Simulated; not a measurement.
# TaC (Fm-3m): a series of runs

The runs below take TaC through band structure, with PBEsol.

Program: an electronic-structure code. These are calculated values, not measurements. Logs are shortened: lines on timing, memory, paths and dates and some standing lists are left out, and cuts for length are marked.

### 1 The structure

The structure is cubic, space group Fm-3m (No. 225). Conventional cell: a = 4.446 Å, b = 4.446 Å, c = 4.446 Å, α = 90.00°, β = 90.00°, γ = 90.00°. Around Ta (site symmetry m-3m) lie 6 C at 2.22 Å. C (site symmetry m-3m) is surrounded by 6 Ta at 2.22 Å.

### 2 Band structure, PBEsol

The input, input.yaml:

```yaml
crystal:
  lattice:
    - [0.0, 2.223, 2.223]
    - [2.223, 0.0, 2.223]
    - [2.223, 2.223, 0.0]
  atoms:
    - { symbol: Ta, position: [0.0, 0.0, 0.0] }
    - { symbol: C, position: [0.5, 0.5, 0.5] }
kpoints:
  mp_grid: { grid: [10, 10, 10] }
  band_path:
    path:
      - [0.0, 0.0, 0.0]
      - [0.5, 0.0, 0.5]
      - [0.5, 0.25, 0.75]
      - [0.375, 0.375, 0.75]
      - [0.0, 0.0, 0.0]
      - [0.5, 0.5, 0.5]
      - [0.625, 0.25, 0.625]
      - [0.5, 0.25, 0.75]
    npoints: 10
scf:
  occupations: { method: fermi_dirac, width: 0.05 }
hamiltonian:
  xc: pbesol
  pseudopotentials: { kind: all_electron, datasets: crystal }
output:
  forces: true
  stress: true
  eigenvalues: true
  elf: true
  volumetric_format: npy
```

Potentials or basis: all-electron PAW datasets made for the crystal.

Launch:

```
$ dft run input.yaml --threads 1 --pin off --max-ram 3072MiB --backend cpu --events-out ev --progress --plain --runs-dir out
```

The program printed:

```text
Warning: RAYON_NUM_THREADS=1 ignored (pool sized by the plan → 1); use --threads N
hamiltonian.pseudopotentials.datasets: crystal makes datasets for this crystal and solves the spheres of its atoms anew in each pass: cutoff 460.0 eV, the density's 1840.0 eV; for an error of 0.50 meV an atom under PBE, 1.0 meV for the cell; an energy difference from a run of another recipe may be off by several times the error for the cell, under r2SCAN by more, where some 0.1 meV an atom stays at smaller errors; C in spheres of 0.873 Å, 4 of its electrons in bands; Ta in spheres of 1.344 Å, 27 of its electrons in bands
band count auto-derived: 22 (N_el = 31.0; filled up to band 16; 20 by the electrons, moments and atoms)
Engine: dft, x86_64-unknown-linux-gnu
Pseudopotentials: kind: all_electron
Pseudopotential: Ta, paw, valence charge 27, recommended cutoff 460 eV (normal), crystal/all_electron/pbesol/scalar/gaussian/Ta, Koelling and Harmon's equation, gaussian nucleus
Pseudopotential: C, paw, valence charge 4, recommended cutoff 460 eV (normal), crystal/all_electron/pbesol/scalar/gaussian/C, Koelling and Harmon's equation, gaussian nucleus
Functional definition: PBEsol
  exchange = pbesol_x
  correlation = pbesol_c
Crystal: 2 atoms, lattice volume = 21.971 Å³
Basis set: ecut = 460 eV, 531 PW (Γ), exchange–correlation on 48×48×48 points (8 copies of the dense FFT grid, shifted against one another)
Bands: 22, of which v1, the nominal top of the filled ones, is band 16 counted from 1 (15 counted from 0)
Symmetry: 48 space group operations
Space group: Fm-3m (ITA 225), of the structure as read, at distance tolerance 2.8e-5 Å
k-points: 47 of 1000
Non-local potential: Ta, projectors of the file, l = 0: 2, l = 1: 2, l = 2: 1, l = 3: 2
Non-local potential: C, projectors of the file, l = 0: 1, l = 1: 1
PAW form: soft (Blöchl's): semilocal exchange-correlation on the pseudo side does not see the compensation charge
PAW one-centre angular grid: Ta, 590 points (default); XC on its mesh's 1815 points in the sphere
PAW one-centre angular grid: C, 110 points (default); XC on its mesh's 1925 points in the sphere
Initial density: superposition of atomic densities (neutral atoms: chi_scale 0, normalization atom)
Initial wavefunctions: pseudopotential atomic-orbital guess
Functional: x = pbesol(κ = 0.804, μ = 0.12345679012345678), c = pbesol(β = 0.046)
iter 1 solved again at ethr=3.96e-2 eV; its pass at ethr=1.00e-1 eV (dr2=1.23e1 eV) is discarded
SCF iter   1: F=—  HF=-425480.483844 eV  |F-HF|=—  |Δ(HF+E_count)|=         —  Δρ=1.94e-1  dr2=1.18e1  ethr=3.96e-2  ⟨swp⟩=2.0  Hψ=5283  notcnv=0
preconditioner: auto → Kerker (q_TF=auto, 2.889 Å⁻¹)  [metal: Δε(μ)=0.041 eV  Ē_g=24.352 eV  σ=0.050 eV  W_gap=0.20  n_scr=14 (ndim 8)  ℏωp=42.7 eV  f_vac=0.000  D(μ)=0.55/eV (n_scr^D=0)]
SCF iter   2: F=—  HF=-425477.982950 eV  |F-HF|=—  |Δ(HF+E_count)|=    2.50e0  Δρ=8.19e-2  dr2=2.15e0  ethr=3.80e-2  ⟨swp⟩=2.5  Hψ=2104  notcnv=0
iter 3 solved again at ethr=3.28e-4 eV; its pass at ethr=6.92e-3 eV (dr2=1.02e-1 eV) is discarded
SCF iter   3: F=—  HF=-425477.319823 eV  |F-HF|=—  |Δ(HF+E_count)|=   6.63e-1  Δρ=2.68e-2  dr2=1.02e-1  ethr=3.28e-4  ⟨swp⟩=2.1  Hψ=4234  notcnv=0  defer=1
SCF iter   4: F=—  HF=-425477.338136 eV  |F-HF|=—  |Δ(HF+E_count)|=   1.83e-2  Δρ=1.55e-2  dr2=2.72e-2  ethr=3.28e-4  ⟨swp⟩=3.1  Hψ=2209  notcnv=0  defer=1
SCF iter   5: F=—  HF=-425477.357403 eV  |F-HF|=—  |Δ(HF+E_count)|=   1.93e-2  Δρ=3.55e-3  dr2=1.30e-3  ethr=8.78e-5  ⟨swp⟩=3.0  Hψ=2915  notcnv=0  defer=1
SCF iter   6: F=—  HF=-425477.355892 eV  |F-HF|=—  |Δ(HF+E_count)|=   1.51e-3  Δρ=1.07e-3  dr2=1.95e-4  ethr=4.19e-6  ⟨swp⟩=3.0  Hψ=2423  notcnv=0
SCF iter   7: F=—  HF=-425477.356907 eV  |F-HF|=—  |Δ(HF+E_count)|=   1.01e-3  Δρ=2.95e-4  dr2=1.21e-5  ethr=6.29e-7  ⟨swp⟩=3.0  Hψ=2933  notcnv=0
SCF iter   8: F=—  HF=-425477.356861 eV  |F-HF|=—  |Δ(HF+E_count)|=   4.58e-5  Δρ=8.73e-5  dr2=1.83e-6  ethr=3.89e-8  ⟨swp⟩=2.6  Hψ=1806  notcnv=0
SCF iter   9: F=—  HF=-425477.356862 eV  |F-HF|=—  |Δ(HF+E_count)|=   3.10e-7  Δρ=8.70e-6  dr2=1.71e-8  ethr=5.90e-9  ⟨swp⟩=3.0  Hψ=1905  notcnv=0
SCF iter  10: F=-425477.356862 eV  HF=-425477.356862 eV  |F-HF|=2.44e-9  |Δ(HF+E_count)|=   1.89e-8  Δρ=2.13e-6  dr2=1.35e-9  ethr=5.53e-11  ⟨swp⟩=3.0  Hψ=2156  notcnv=0
SCF 1 converged in 10 iterations: F = -425477.356862 eV  dr2 = 1.35e-9
  Residual-converged pass: ⟨swp⟩=2.0  Hψ=1365  notcnv=0  max |occ|·‖R‖ = 5.2e-6 eV (tolerance 5.3e-6 eV)  dr2=1.33e-9  dr2_onsite=4.80e-9  max |Δocc| = 3.9e-11
NSCF: frozen V_eff on 71 k-points
SCF converged after 10 iterations
Free energy (F): -425477.356862 eV
Harris-Foulkes:  -425477.356862 eV  (|F-HF|=2.44e-9)
Internal energy: -425477.354514 eV  (E = F + TS)
E sigma→0 (E₀):  -425477.355688 eV
Entropy (-TS):   -0.002348 eV (-1.174 meV/atom)
Past the cutoff: the bands carry plane waves up to 1.75 times it, of which those up to 1.5 times it add -0.000282 eV an atom, each by itself; the spheres take 0.000207 eV an atom off the energy for waves past 1.75 times it
By the cutoff:   a pressure is off by up to 0.008 GPa (1.2 times the spheres' own share and the shells' term, over an atom's volume, and 0.004 GPa: a bound that held against runs at twice the plane waves)
Past the cutoffs: a stress includes 0.0036 GPa for waves and charges beyond them, in addition to the slope of what the spheres take
In the spheres:  the bands' charges fall short by 9.4e-7 e at most (sound up to 1e-3)
Fermi energy:    25.074580 eV
--- Per-component energies (eV) ---
  E_band       = 89.090312
  E_kinetic    = 363.618513
  E_local      = -3975.920371  (includes V_loc(G=0)·N_el)
  E_nonlocal   = -2523.955880
  E_hartree    = 2081.035571
  E_xc         = -137.381294
  E_vxc        = -179.537007  (∫ρ·V_xc dr)
  E_paw        = -433841.926121  (= ΣΔE_a)
  E_vpaw       = -16226.938151  (= ΣTr[D̂ρ^β])
  E_ewald      = -5912.574348
  E_smearing   = -0.002348  (= −TS)
  E_closure    = 18469.749415  (closes the sum)
  Σ components = -425477.356862   (vs F -425477.356862, Δ=0.00e0)
  The terms above E_closure are by the made datasets' own strengths, without shells solved beside the bands.
--- Forces (eV/Å), atoms counted from 1 ---
  atom   1  Ta    -0.00000000     0.00000000     0.00000000
  atom   2  C      0.00000000     0.00000000    -0.00000000
  max |Σ_I F_I| component: 4.14e-30 eV/Å
--- Stress (GPa, compression-positive) ---
       -1.709040      -0.000000      -0.000000
       -0.000000      -1.709040      -0.000000
        0.000000      -0.000000      -1.709040
  P = ⅓ Tr σ = -1.7090 GPa (-17.090 kbar)
--- Band table (eV; the first three rows and the last of 47) ---
  k-point 0: bands = ["-43.5339", "-9.8071", "-9.8071", "-9.8071", "4.6786", "4.6792", "4.6792", "4.6792", "4.7283", "4.7283", "4.7283", "10.3278", "23.7725", "23.7725", "23.7725", "24.6865", "24.6865", "24.6865", "25.7895", "25.7895"]
  k-point 1: bands = ["-43.5293", "-9.8820", "-9.8146", "-9.8146", "4.6777", "4.6813", "4.6823", "4.6823", "4.7248", "4.7248", "4.7284", "10.6117", "22.5902", "23.0419", "23.0419", "24.3316", "24.3316", "25.2986", "27.4366", "27.4366"]
  k-point 2: bands = ["-43.5172", "-10.0734", "-9.8342", "-9.8342", "4.6739", "4.6884", "4.6900", "4.6900", "4.7163", "4.7163", "4.7288", "11.4084", "20.8060", "21.6212", "21.6212", "25.0353", "25.0353", "25.8623", "29.7642", "29.7642"]
  k-point 46: bands = ["-43.4695", "-10.3292", "-10.2059", "-10.0752", "4.6938", "4.6961", "4.6973", "4.7025", "4.7064", "4.7066", "4.7134", "13.2596", "20.1084", "20.1248", "20.1980", "25.8230", "27.6610", "29.2964", "29.9911", "31.7168"]
```

It took 11 s on 1 thread of Intel Xeon 6975P-C (Granite Rapids), shared host; peak memory 0.55 GiB.

What came out:

```yaml
Free_energy: -425477.3569 eV
Pressure: -1.7 GPa
Band_gap_along_the_path: none (metal or under the smearing width)
```

Levels at the corners of the path, in eV from the Fermi level:
```tsv
point	band 13	band 14	band 15	band 16	band 17	band 18
Γ	-1.30	-1.30	-1.30	-0.39	-0.39	-0.39
X	-4.55	-4.54	-1.67	-1.67	2.70	4.21
W	-5.24	-4.94	-4.94	1.69	1.69	4.22
K	-5.87	-4.83	-3.77	-0.56	3.25	4.10
Γ	-1.30	-1.30	-1.30	-0.39	-0.39	-0.39
L	-8.72	-5.45	-5.45	2.81	2.81	3.80
U	-5.87	-4.83	-3.77	-0.56	3.25	4.10
W	-5.24	-4.94	-4.94	1.69	1.69	4.22
```

Caveat: spin-orbit coupling is left out, which moves the levels of the heavy elements.

### 3 Band structure, PBEsol

input.yaml, as its differences from that of step 2:

```diff
@@ -25,3 +25,6 @@
   xc: pbesol
-  pseudopotentials: { kind: all_electron, datasets: crystal }
+  pseudopotentials:
+    kind: all_electron
+    lapw: { basis_error: 0.001 }
+    dirac_shells: { Ta: ["4p", "4d"] }
 output:
@@ -30,3 +33 @@
   eigenvalues: true
-  elf: true
-  volumetric_format: npy
```

Potentials or basis: all-electron LAPW, inner shells corrected to Dirac's equation.

Launch:

```
$ dft run input.yaml --threads 1 --pin off --max-ram 3072MiB --backend cpu --events-out ev --progress --plain --runs-dir out
```

Wall time 8.7 s (1 thread of Intel Xeon 6975P-C (Granite Rapids), shared host); peak memory 0.35 GiB.

It converged, with:

- Free energy: -426055.1263 eV
- Pressure: -1.6 GPa
- Band gap along the path: none (metal or under the smearing width)

Levels at the corners of the path, in eV from the Fermi level:
```
point  band 21  band 22  band 23  band 24  band 25  band 26  band 27  band 28
    Γ   -14.75    -1.30    -1.30    -1.30    -0.39    -0.39    -0.39     0.72
    X   -12.63    -4.55    -4.54    -1.67    -1.67     2.70     4.21     4.21
    W   -11.71    -5.24    -4.94    -4.94     1.69     1.69     4.22     5.07
    K   -11.82    -5.86    -4.83    -3.77    -0.56     3.25     4.10     6.42
    Γ   -14.75    -1.30    -1.30    -1.30    -0.39    -0.39    -0.39     0.72
    L   -10.20    -8.72    -5.45    -5.45     2.81     2.81     3.80     5.41
    U   -11.82    -5.86    -4.83    -3.77    -0.56     3.25     4.10     6.42
    W   -11.71    -5.24    -4.94    -4.94     1.69     1.69     4.22     5.07
```

Caveat: spin-orbit coupling is left out, which moves the levels of the heavy elements.

### 4 Band structure, PBEsol

input.yaml, as its differences from that of step 3:

```diff
@@ -9,3 +9,3 @@
 kpoints:
-  mp_grid: { grid: [10, 10, 10] }
+  mp_grid: { grid: [8, 8, 8] }
   band_path:
@@ -20,3 +20,3 @@
       - [0.5, 0.25, 0.75]
-    npoints: 10
+    npoints: 6
 scf:
@@ -25,6 +25,3 @@
   xc: pbesol
-  pseudopotentials:
-    kind: all_electron
-    lapw: { basis_error: 0.001 }
-    dirac_shells: { Ta: ["4p", "4d"] }
+  pseudopotentials: { kind: all_electron, lapw: { basis_error: 0.001 } }
 output:
```

Potentials or basis: all-electron LAPW, scalar-relativistic.

Launch:

```
$ dft run input.yaml --threads 1 --pin off --max-ram 3072MiB --backend cpu --events-out ev --progress --plain --runs-dir out
```

Run time: 12 s. Hardware: 1 thread of Arm Neoverse V1, shared host; peak memory 0.28 GiB.

The run converged. Its results:

```yaml
Free_energy: -425477.3440 eV
Pressure: -1.6 GPa
Band_gap_along_the_path: none (metal or under the smearing width)
```

Levels at the corners of the path, in eV from the Fermi level:
```csv
point,band 21,band 22,band 23,band 24,band 25,band 26,band 27,band 28,band 29,band 30
Γ,-14.99,-1.55,-1.55,-1.55,-0.63,-0.63,-0.63,0.46,0.46,6.46
X,-12.88,-4.80,-4.79,-1.91,-1.91,2.45,3.95,3.95,6.74,8.06
W,-11.95,-5.49,-5.19,-5.19,1.44,1.44,3.97,4.81,6.30,12.43
K,-12.07,-6.11,-5.08,-4.02,-0.81,2.99,3.85,6.16,6.23,10.34
Γ,-14.99,-1.55,-1.55,-1.55,-0.63,-0.63,-0.63,0.46,0.46,6.46
L,-10.44,-8.97,-5.70,-5.70,2.56,2.56,3.55,5.16,9.88,9.88
U,-12.07,-6.11,-5.08,-4.02,-0.81,2.99,3.85,6.16,6.23,10.34
W,-11.95,-5.49,-5.19,-5.19,1.44,1.44,3.97,4.81,6.30,12.43
```

Caveat: the k mesh is thin for a metal, which can move the energy by tens of meV per atom; spin-orbit coupling is left out, which moves the levels of the heavy elements.

### 5 Band structure, PBEsol, spin-orbit coupling, no magnetisation

input.yaml, as its differences from that of step 4:

```diff
@@ -26,2 +26,5 @@
   pseudopotentials: { kind: all_electron, lapw: { basis_error: 0.001 } }
+magnetization:
+  noncollinear: true
+  spin_orbit: true
 output:
```

Potentials or basis: all-electron LAPW, relativistic spinors.

Launch:

```
$ dft run input.yaml --threads 1 --pin off --max-ram 3072MiB --backend cpu --events-out ev --progress --plain --runs-dir out
```

It took 1.9 min on 1 thread of Arm Neoverse V1, shared host; peak memory 0.48 GiB.

Results (log left out):

- Free energy: -426058.9119 eV
- Pressure: -2.0 GPa
- Band gap along the path: none (metal or under the smearing width)

Levels at the corners of the path, in eV from the Fermi level:
```csv
point,band 47,band 48,band 49,band 50,band 51,band 52,band 53,band 54
Γ,-1.32,-1.32,-0.80,-0.80,-0.57,-0.57,-0.57,-0.57
X,-2.10,-2.10,-1.68,-1.68,2.44,2.44,3.73,3.73
W,-4.92,-4.92,1.42,1.42,1.44,1.44,3.95,3.95
K,-3.98,-3.98,-0.80,-0.80,2.96,2.96,3.86,3.86
Γ,-1.32,-1.32,-0.80,-0.80,-0.57,-0.57,-0.57,-0.57
L,-5.64,-5.64,2.52,2.52,2.55,2.55,3.63,3.63
U,-3.98,-3.98,-0.80,-0.80,2.96,2.96,3.86,3.86
W,-4.92,-4.92,1.42,1.42,1.44,1.44,3.95,3.95
```

Caveat: the k mesh is thin for a metal, which can move the energy by tens of meV per atom.

### 6 The runs side by side

```csv
potentials or basis,spin,k mesh,cutoff (eV),basis error allowed,pressure (GPa)
all-electron PAW datasets made for the crystal,off,10 × 10 × 10,460,-,-1.7
"all-electron LAPW, inner shells corrected to Dirac's equation",off,10 × 10 × 10,330,0.001 eV/atom,-1.6
"all-electron LAPW, scalar-relativistic",off,8 × 8 × 8,330,0.001 eV/atom,-1.6
"all-electron LAPW, relativistic spinors","SOC, no magnetisation",8 × 8 × 8,330,0.001 eV/atom,-2.0
```

Alike in all rows: task band structure; level PBEsol; cell as given; smearing fermi-dirac 0.05 eV.

Caveats: spin-orbit coupling is left out, which moves the levels of the heavy elements (some runs); the k mesh is thin for a metal, which can move the energy by tens of meV per atom (some runs).

Compare energies only between runs with the same functional and basis.
